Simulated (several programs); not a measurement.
# Many methods on one cell: ZnGa2S4 (I-42m)

ZnGa2S4 (I-42m) from a database of computed structures, relaxed with r2SCAN in the unnamed code, was computed with several methods. The symmetry is I-42m (No. 121, tetragonal); conventional cell a = 5.192 Å, c = 10.798 Å, 20.79 Å³ an atom. Zn has 4 S at 2.33 Å; Ga has 4 S at 2.29 Å; S has 2 Ga at 2.29 Å and 1 Zn at 2.33 Å. The values are computed, spin-unpolarised, and not measurements.

```cif
data_structure
_symmetry_space_group_name_H-M 'I-42m'
_symmetry_Int_Tables_number 121
_cell_length_a 5.1917
_cell_length_b 5.1917
_cell_length_c 10.7981
_cell_angle_alpha 90.000
_cell_angle_beta 90.000
_cell_angle_gamma 90.000
_cell_volume 291.05
loop_
_atom_site_label
_atom_site_type_symbol
_atom_site_symmetry_multiplicity
_atom_site_Wyckoff_symbol
_atom_site_fract_x
_atom_site_fract_y
_atom_site_fract_z
_atom_site_occupancy
Zn1 Zn 2 b 0.50000 0.50000 0.00000 1
Ga1 Ga 4 d 0.00000 0.50000 0.25000 1
S1 S 8 i 0.73914 0.73914 0.37703 1
```

Gaps and times are for a single point on this cell; volume and bulk modulus come from each method's own relaxation or energy curve at fixed shape, which is too stiff where a cell has free coordinates or axes. Times are rough, from shared hosts (Arm Neoverse V1). A double dagger marks a value from a curve with shape and coordinates held. PM6 (MOPAC), PM7 (MOPAC), GFN1-xTB (tblite), GFN2-xTB (tblite) treat a cluster of cells at its zone centre, which samples few k points: where these miss a band edge, the gap comes out too large for that reason alone. Gaps from k meshes are read at a limited set of points (mesh, symmetry points, PBE's band edges), so each method's own least gap may be somewhat smaller. xTB and the PM methods were fitted mostly to molecules, and can miss a solid's gap by electronvolts. Minimal bases can be far off for gaps. Times of the plane-wave rungs are withheld (a dash), since they come from other jobs, hosts and meshes; the meshes of hybrids and Hartree-Fock don't converge their gaps to the digits shown. d marks a direct gap, i an indirect one (no mark: not told apart), a dash a value that wasn't computed or didn't pass its checks.

```csv
method,kind,gap (eV),own volume (Å³/atom),bulk modulus (GPa),atoms computed,processor time
GFN1-xTB (tblite),tight binding,1.56,21.87‡,68‡,cluster,–
GFN2-xTB (tblite),tight binding,2.48,22.29‡,53‡,cluster,–
"light PBE (260 eV, its own mesh)",light plane-wave,2.01 d,–,–,7,8.2 s
PM7 (MOPAC),semi-empirical,6.20,21.20‡,115‡,cluster,–
PM6 (MOPAC),semi-empirical,4.77,–,–,cluster,–
PBE/SZV (CP2K),small basis,1.87 d,21.20‡,89‡,7,–
PBE,semilocal,2.01 d,21.47,69‡,7,–
PBE/DZVP (CP2K),small basis,1.96 d,21.52‡,73‡,7,–
r2SCAN,semilocal,2.49 d,20.79,79‡,7,–
PBE+SOC,semilocal,1.98 d,–,–,7,–
HSE06,hybrid,3.13 d,–,–,7,–
PBE0,hybrid,3.80 d,–,–,7,–
```

Against HSE06 (3.13 eV) the nearest gap at the points sampled is that of r2SCAN (-0.64 eV) and the farthest that of PM7 (MOPAC) (+3.08 eV). HSE06 is only a yardstick of convenience, and nearness to it can be luck.

Volumes against r2SCAN's: PBE +3.3 %.

Runs without a result: GLLB-SC (GPAW) (single point).

Only the rows marked +SOC include spin-orbit coupling.
